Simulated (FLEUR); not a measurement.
# NbRu (Pm-3m) in FLEUR: further runs

One crystal, NbRu, is run at these levels: SCAN; tasks: band structure, equation of state.

All numbers are computed with FLEUR MaX-R8.1 (later development tree); they aren't measurements. Logs are shortened: lines on timing, memory, paths and dates and some standing lists are left out, and cuts for length are marked.

## (1) The crystal as given

It takes space group Pm-3m (No. 221, cubic). The conventional cell has a = 3.184 Å, b = 3.184 Å, c = 3.184 Å, α = 90.00°, β = 90.00°, γ = 90.00°. Ru (site symmetry m-3m) has 8 Nb at 2.76 Å as nearest neighbours. Nb (site symmetry m-3m) has 8 Ru at 2.76 Å as nearest neighbours.

## (2) Band structure, SCAN

Input file inp.xml:

```xml
<?xml version="1.0" encoding="UTF-8" standalone="no"?>
<fleurInput fleurInputVersion="0.39">
   <comment>
      NbRu                                                                                                
   </comment>
   <calculationSetup>
      <cutoffs Kmax="4.1" Gmax="12.7" GmaxXC="12.7" numbands="0"/>
      <scfLoop itmax="80" minDistance="0.0001" maxIterBroyd="30" imix="Anderson" alpha="0.05" precondParam="0.0" spinf="2.0" sdNocoIR="T"/>
      <coreElectrons ctail="F" frcor="F" kcrel="0" coretail_lmax="0"/>
      <xcFunctional name="LibXC" relativisticCorrections="F">
         <LibXCName exchange="mgga_x_scan" correlation="mgga_c_scan"/>
         <AuxGGA exchange="117" correlation="130"/>
      </xcFunctional>
      <magnetism jspins="1"/>
      <soc l_soc="F" theta="0.0" phi="0.0" spav="F"/>
      <expertModes spex="0" secvar="F"/>
      <geometryOptimization l_f="F" forcealpha="1.0" forcemix="BFGS" epsdisp="0.00001" epsforce="0.00001"/>
      <ldaU l_linMix="F" mixParam="0.05" spinf="1.0"/>
   </calculationSetup>
   <cell>
      <bzIntegration valenceElectrons="29.0" mode="hist" fermiSmearingEnergy="0.00183747">
         <kPointListSelection listName="default-1"/>
         <!-- k-points included here -->
         <xi:include xmlns:xi="http://www.w3.org/2001/XInclude" href="kpts.xml"> </xi:include>
[... 37 lines left out ...]
            <stateOccupation state="(4d5/2)" spinUp="1.200000" spinDown="1.200000"/>
         </electronConfig>
         <energyParameters s="5" p="5" d="4" f="4"/>
         <lo type="SCLO" l="0" n="4" eDeriv="0"/>
         <lo type="SCLO" l="1" n="4" eDeriv="0"/>
         <lo type="SCLO" l="1" n="4" eDeriv="1"/>
         <lo type="SCLO" l="2" n="4" eDeriv="2"/>
         <lo type="SCLO" l="3" n="4" eDeriv="2"/>
      </species>
   </atomSpecies>
   <atomGroups>
      <atomGroup species="Ruthenium (Ru)">
         <relPos label="                   1">1.000/2.000 1.000/2.000 1.000/2.000</relPos>
         <force calculate="T" relaxXYZ="TTT"/>
      </atomGroup>
      <atomGroup species="Niobium (Nb)">
         <relPos label="                   2">.0000000000 .0000000000 .0000000000</relPos>
         <force calculate="T" relaxXYZ="TTT"/>
      </atomGroup>
   </atomGroups>
   <output dos="F" band="F" slice="F">
      <checks vchk="F" cdinf="F"/>
      <bandDOS minEnergy="-.5*Htr" maxEnergy="0.5*Htr" sigma="0.015" storeEVData="T"/>
      <vacuumDOS vacdos="F" integ="F" star="F" nstars="0" locx1="0.0" locy1="0.0" locx2="0.0" locy2="0.0" nstm="0" tworkf="0.0"/>
      <unfoldingBand unfoldBand="F" supercellX="1" supercellY="1" supercellZ="1"/>
      <plotting iplot="0" polar="F">
         <plot TwoD="T" vec1="  1.0  0.0  0.0" vec2="  0.0  1.0  0.0" vec3="  0.0  0.0  1.0" zero="  0.0  0.0  0.0" file="plot"/>
      </plotting>
      <chargeDensitySlicing numkpt="0" minEigenval="0.0" maxEigenval="0.0" nnne="0" pallst="F"/>
      <specialOutput eonly="F"/>
      <moessbauerParams electricFieldGradient="T" isomerShift="T" coreHyperfine="T" valenceHyperfine="T"/>
      <magneticCircularDichroism mcd="F" energyLo="-10.0" energyUp="0.0"/>
   </output>
  <!-- We include the file relax.xml here to enable relaxations (see documentation) -->
  <xi:include xmlns:xi="http://www.w3.org/2001/XInclude" href="relax.xml"> <xi:fallback/> </xi:include>
</fleurInput>
```

Input file crystal.txt:

```
NbRu
&input cartesian=F /
3.1840000000  0.0000000000  0.0000000000
0.0000000000  3.1840000000  0.0000000000
0.0000000000  0.0000000000  3.1840000000
1.8897261246
1.0 1.0 1.0

2
44 0.5000000000  0.5000000000  0.5000000000
41 0.0000000000  0.0000000000  0.0000000000

&kpt div1=8 div2=8 div3=8 gamma=T /
```

Input file inp.xml (bands):

```
<?xml version="1.0" encoding="UTF-8" standalone="no"?>
<fleurInput fleurInputVersion="0.39">
   <comment>
      NbRu                                                                                                
   </comment>
   <calculationSetup>
      <cutoffs Kmax="4.1" Gmax="12.7" GmaxXC="12.7" numbands="0"/>
      <scfLoop itmax="80" minDistance="0.0001" maxIterBroyd="30" imix="Anderson" alpha="0.05" precondParam="0.0" spinf="2.0" sdNocoIR="T"/>
      <coreElectrons ctail="F" frcor="F" kcrel="0" coretail_lmax="0"/>
      <xcFunctional name="LibXC" relativisticCorrections="F">
         <LibXCName exchange="mgga_x_scan" correlation="mgga_c_scan"/>
         <AuxGGA exchange="117" correlation="130"/>
      </xcFunctional>
      <magnetism jspins="1"/>
      <soc l_soc="F" theta="0.0" phi="0.0" spav="F"/>
      <expertModes spex="0" secvar="F"/>
      <geometryOptimization l_f="F" forcealpha="1.0" forcemix="BFGS" epsdisp="0.00001" epsforce="0.00001"/>
      <ldaU l_linMix="F" mixParam="0.05" spinf="1.0"/>
   </calculationSetup>
   <cell>
      <bzIntegration valenceElectrons="29.0" mode="hist" fermiSmearingEnergy="0.00183747">
         <kPointListSelection listName="path-1"/>
         <!-- k-points included here -->
         <xi:include xmlns:xi="http://www.w3.org/2001/XInclude" href="kpts.xml"> </xi:include>
      </bzIntegration>
[... 37 lines left out ...]
         </electronConfig>
         <energyParameters s="5" p="5" d="4" f="4"/>
         <lo type="SCLO" l="0" n="4" eDeriv="0"/>
         <lo type="SCLO" l="1" n="4" eDeriv="0"/>
         <lo type="SCLO" l="1" n="4" eDeriv="1"/>
         <lo type="SCLO" l="2" n="4" eDeriv="2"/>
         <lo type="SCLO" l="3" n="4" eDeriv="2"/>
      </species>
   </atomSpecies>
   <atomGroups>
      <atomGroup species="Ruthenium (Ru)">
         <relPos label="                   1">1.000/2.000 1.000/2.000 1.000/2.000</relPos>
         <force calculate="T" relaxXYZ="TTT"/>
      </atomGroup>
      <atomGroup species="Niobium (Nb)">
         <relPos label="                   2">.0000000000 .0000000000 .0000000000</relPos>
         <force calculate="T" relaxXYZ="TTT"/>
      </atomGroup>
   </atomGroups>
   <output dos="F" band="T" slice="F">
      <checks vchk="F" cdinf="F"/>
      <bandDOS minEnergy="-.5*Htr" maxEnergy="0.5*Htr" sigma="0.015" storeEVData="T"/>
      <vacuumDOS vacdos="F" integ="F" star="F" nstars="0" locx1="0.0" locy1="0.0" locx2="0.0" locy2="0.0" nstm="0" tworkf="0.0"/>
      <unfoldingBand unfoldBand="F" supercellX="1" supercellY="1" supercellZ="1"/>
      <plotting iplot="0" polar="F">
         <plot TwoD="T" vec1="  1.0  0.0  0.0" vec2="  0.0  1.0  0.0" vec3="  0.0  0.0  1.0" zero="  0.0  0.0  0.0" file="plot"/>
      </plotting>
      <chargeDensitySlicing numkpt="0" minEigenval="0.0" maxEigenval="0.0" nnne="0" pallst="F"/>
      <specialOutput eonly="F"/>
      <moessbauerParams electricFieldGradient="T" isomerShift="T" coreHyperfine="T" valenceHyperfine="T"/>
      <magneticCircularDichroism mcd="F" energyLo="-10.0" energyUp="0.0"/>
   </output>
  <!-- We include the file relax.xml here to enable relaxations (see documentation) -->
  <xi:include xmlns:xi="http://www.w3.org/2001/XInclude" href="relax.xml"> <xi:fallback/> </xi:include>
</fleurInput>
```

Potentials or basis: all-electron, FLAPW.

Run with:

```console
inpgen -f crystal.txt -profile fastHighL
# inp.xml edited to the form shown
fleur_MPI
fleur_MPI   # second run, on inp.xml (bands)
```

Standard output:

```text
Welcome to FLEUR        (www.flapw.de)
      MaX-Release 8.1          (www.max-centre.eu)
 func_ids         267         263         267         263
 MetaGGA potential functional detected - V_tau will be computed
 Auxiliary Potential for radial basis: exchange=         117  correlation=         130
The functional 'SCAN exchange of Sun, Ruzsinszky, and Perdew' is an exchange functional, it belongs to the 'MGGA' family and is defined in the reference(s):
[1] J. Sun, A. Ruzsinszky, and J. P. Perdew.,  Phys. Rev. Lett. 115, 036402 (2015)
The functional 'SCAN correlation of Sun, Ruzsinszky, and Perdew' is a correlation functional, it belongs to the 'MGGA' family and is defined in the reference(s):
[1] J. Sun, A. Ruzsinszky, and J. P. Perdew.,  Phys. Rev. Lett. 115, 036402 (2015)
 Using same functional for VXC and EXC

 ========== k-point set info ==========
 Selected k-point list: default-1
 k-point list type: mesh
 8 x 8 x 8
 Number of k points: 35

 ------------Calculation Setup---------------------------
 Number of MPI-tasks      :            1
 Number of PE/node        :            1
 Number of OMP-threads    :            1
 Most efficient MPI parallelization for:
           1           5           7          35
 Additional eigenvalue parallelization possible
 Number of basis functions:          350
 Approximate size of matrices (H+S) per k-point:         0.002 GB
 --------------------------------------------------------
The functional 'Hammer, Hansen, and Norskov' is an exchange functional, it belongs to the 'GGA' family and is defined in the reference(s):
[... 6 lines left out ...]
 Reset of history
 Reset of history
 Iteration:     1   Distance:      32.79017262 me/bohr^3
The functional 'Hammer, Hansen, and Norskov' is an exchange functional, it belongs to the 'GGA' family and is defined in the reference(s):
[1] B. Hammer, L. B. Hansen, and J. K. Nørskov.,  Phys. Rev. B 59, 7413 (1999)
The functional 'Perdew, Burke & Ernzerhof' is a correlation functional, it belongs to the 'GGA' family and is defined in the reference(s):
[1] J. P. Perdew, K. Burke, and M. Ernzerhof.,  Phys. Rev. Lett. 77, 3865 (1996)
[2] J. P. Perdew, K. Burke, and M. Ernzerhof.,  Phys. Rev. Lett. 78, 1396 (1997)
 Using same functional for VXC and EXC
 Iteration:     2   Distance:      30.95716852 me/bohr^3
The functional 'Hammer, Hansen, and Norskov' is an exchange functional, it belongs to the 'GGA' family and is defined in the reference(s):
[1] B. Hammer, L. B. Hansen, and J. K. Nørskov.,  Phys. Rev. B 59, 7413 (1999)
The functional 'Perdew, Burke & Ernzerhof' is a correlation functional, it belongs to the 'GGA' family and is defined in the reference(s):
[1] J. P. Perdew, K. Burke, and M. Ernzerhof.,  Phys. Rev. Lett. 77, 3865 (1996)
[2] J. P. Perdew, K. Burke, and M. Ernzerhof.,  Phys. Rev. Lett. 78, 1396 (1997)
 Using same functional for VXC and EXC
 Iteration:     3   Distance:      29.31106221 me/bohr^3
The functional 'Hammer, Hansen, and Norskov' is an exchange functional, it belongs to the 'GGA' family and is defined in the reference(s):
[1] B. Hammer, L. B. Hansen, and J. K. Nørskov.,  Phys. Rev. B 59, 7413 (1999)
The functional 'Perdew, Burke & Ernzerhof' is a correlation functional, it belongs to the 'GGA' family and is defined in the reference(s):
[1] J. P. Perdew, K. Burke, and M. Ernzerhof.,  Phys. Rev. Lett. 77, 3865 (1996)
[2] J. P. Perdew, K. Burke, and M. Ernzerhof.,  Phys. Rev. Lett. 78, 1396 (1997)
 Using same functional for VXC and EXC
 Iteration:     4   Distance:      19.15659132 me/bohr^3
The functional 'Hammer, Hansen, and Norskov' is an exchange functional, it belongs to the 'GGA' family and is defined in the reference(s):
[1] B. Hammer, L. B. Hansen, and J. K. Nørskov.,  Phys. Rev. B 59, 7413 (1999)
The functional 'Perdew, Burke & Ernzerhof' is a correlation functional, it belongs to the 'GGA' family and is defined in the reference(s):
[1] J. P. Perdew, K. Burke, and M. Ernzerhof.,  Phys. Rev. Lett. 77, 3865 (1996)
[2] J. P. Perdew, K. Burke, and M. Ernzerhof.,  Phys. Rev. Lett. 78, 1396 (1997)
 Using same functional for VXC and EXC
 Iteration:     5   Distance:      12.74004944 me/bohr^3
The functional 'Hammer, Hansen, and Norskov' is an exchange functional, it belongs to the 'GGA' family and is defined in the reference(s):
[1] B. Hammer, L. B. Hansen, and J. K. Nørskov.,  Phys. Rev. B 59, 7413 (1999)
The functional 'Perdew, Burke & Ernzerhof' is a correlation functional, it belongs to the 'GGA' family and is defined in the reference(s):
[1] J. P. Perdew, K. Burke, and M. Ernzerhof.,  Phys. Rev. Lett. 77, 3865 (1996)
[2] J. P. Perdew, K. Burke, and M. Ernzerhof.,  Phys. Rev. Lett. 78, 1396 (1997)
 Using same functional for VXC and EXC
 Iteration:     6   Distance:      15.38933314 me/bohr^3
The functional 'Hammer, Hansen, and Norskov' is an exchange functional, it belongs to the 'GGA' family and is defined in the reference(s):
[1] B. Hammer, L. B. Hansen, and J. K. Nørskov.,  Phys. Rev. B 59, 7413 (1999)
The functional 'Perdew, Burke & Ernzerhof' is a correlation functional, it belongs to the 'GGA' family and is defined in the reference(s):
[1] J. P. Perdew, K. Burke, and M. Ernzerhof.,  Phys. Rev. Lett. 77, 3865 (1996)
[2] J. P. Perdew, K. Burke, and M. Ernzerhof.,  Phys. Rev. Lett. 78, 1396 (1997)
 Using same functional for VXC and EXC
[... 68 lines left out ...]
[2] J. P. Perdew, K. Burke, and M. Ernzerhof.,  Phys. Rev. Lett. 78, 1396 (1997)
 Using same functional for VXC and EXC
 Iteration:    17   Distance:       0.00243146 me/bohr^3
The functional 'Hammer, Hansen, and Norskov' is an exchange functional, it belongs to the 'GGA' family and is defined in the reference(s):
[1] B. Hammer, L. B. Hansen, and J. K. Nørskov.,  Phys. Rev. B 59, 7413 (1999)
The functional 'Perdew, Burke & Ernzerhof' is a correlation functional, it belongs to the 'GGA' family and is defined in the reference(s):
[1] J. P. Perdew, K. Burke, and M. Ernzerhof.,  Phys. Rev. Lett. 77, 3865 (1996)
[2] J. P. Perdew, K. Burke, and M. Ernzerhof.,  Phys. Rev. Lett. 78, 1396 (1997)
 Using same functional for VXC and EXC
 Iteration:    18   Distance:       0.00066893 me/bohr^3
The functional 'Hammer, Hansen, and Norskov' is an exchange functional, it belongs to the 'GGA' family and is defined in the reference(s):
[1] B. Hammer, L. B. Hansen, and J. K. Nørskov.,  Phys. Rev. B 59, 7413 (1999)
The functional 'Perdew, Burke & Ernzerhof' is a correlation functional, it belongs to the 'GGA' family and is defined in the reference(s):
[1] J. P. Perdew, K. Burke, and M. Ernzerhof.,  Phys. Rev. Lett. 77, 3865 (1996)
[2] J. P. Perdew, K. Burke, and M. Ernzerhof.,  Phys. Rev. Lett. 78, 1396 (1997)
 Using same functional for VXC and EXC
 Iteration:    19   Distance:       0.00019056 me/bohr^3
The functional 'Hammer, Hansen, and Norskov' is an exchange functional, it belongs to the 'GGA' family and is defined in the reference(s):
[1] B. Hammer, L. B. Hansen, and J. K. Nørskov.,  Phys. Rev. B 59, 7413 (1999)
The functional 'Perdew, Burke & Ernzerhof' is a correlation functional, it belongs to the 'GGA' family and is defined in the reference(s):
[1] J. P. Perdew, K. Burke, and M. Ernzerhof.,  Phys. Rev. Lett. 77, 3865 (1996)
[2] J. P. Perdew, K. Burke, and M. Ernzerhof.,  Phys. Rev. Lett. 78, 1396 (1997)
 Using same functional for VXC and EXC
 Iteration:    20   Distance:       0.00011375 me/bohr^3
The functional 'Hammer, Hansen, and Norskov' is an exchange functional, it belongs to the 'GGA' family and is defined in the reference(s):
[1] B. Hammer, L. B. Hansen, and J. K. Nørskov.,  Phys. Rev. B 59, 7413 (1999)
The functional 'Perdew, Burke & Ernzerhof' is a correlation functional, it belongs to the 'GGA' family and is defined in the reference(s):
[1] J. P. Perdew, K. Burke, and M. Ernzerhof.,  Phys. Rev. Lett. 77, 3865 (1996)
[2] J. P. Perdew, K. Burke, and M. Ernzerhof.,  Phys. Rev. Lett. 78, 1396 (1997)
 Using same functional for VXC and EXC
 Iteration:    21   Distance:       0.00002353 me/bohr^3

 ********************************************************************
 Run finished successfully
 Stop message:
   all done
 ********************************************************************
```

It took 36 s on 1 thread of Intel Xeon 6975P-C (Granite Rapids), shared host; peak memory 0.09 GiB.

What came out:

```
Free energy                                           : -227306.7625 eV
Band gap along the path                               : none (metal or under the smearing width)
Valence electrons inside the program's atomic spheres : Ru 14.43; Nb 10.61 (radii Ru 2.41, Nb 2.41 bohr)
```

Levels at the corners of the path, in eV from the Fermi level:
```csv
point,band 10,band 11,band 12,band 13,band 14,band 15,band 16,band 17,band 18,band 19
Γ,-5.94,-5.94,-2.53,-2.53,-2.53,0.98,0.98,3.49,3.49,3.49
X,-4.43,-3.89,-2.51,-2.51,-2.36,-1.54,-0.29,-0.29,0.96,1.79
M,-5.94,-4.24,-4.24,-0.20,0.11,0.75,0.75,1.42,3.43,3.85
Γ,-5.94,-5.94,-2.53,-2.53,-2.53,0.98,0.98,3.49,3.49,3.49
R,-3.85,-3.85,-3.11,-3.11,-3.11,-0.12,-0.12,3.58,3.58,7.04
X,-4.43,-3.89,-2.51,-2.51,-2.36,-1.54,-0.29,-0.29,0.96,1.79
M,-5.94,-4.24,-4.24,-0.20,0.11,0.75,0.75,1.42,3.43,3.85
R,-3.85,-3.85,-3.11,-3.11,-3.11,-0.12,-0.12,3.58,3.58,7.04
```

Core levels (eV from the Fermi level):
| atom | levels |
| --- | --- |
| 1 Ru | 1s1/2 -21924.7, 2s1/2 -3149.3, 2p1/2 -2909.2, 2p3/2 -2778.3, 3s1/2 -552.3, 3p1/2 -459.2, 3p3/2 -437.0, 3d3/2 -272.5, 3d5/2 -268.2 |
| 2 Nb | 1s1/2 -18798.7, 2s1/2 -2627.1, 2p1/2 -2410.3, 2p3/2 -2314.5, 3s1/2 -436.5, 3p1/2 -354.9, 3p3/2 -339.4, 3d3/2 -195.5, 3d5/2 -192.6 |

Caveat: the meta-GGA is that of a development version, with a GGA for the radial functions and cores and without core tails.

[end of part 1 of 2]
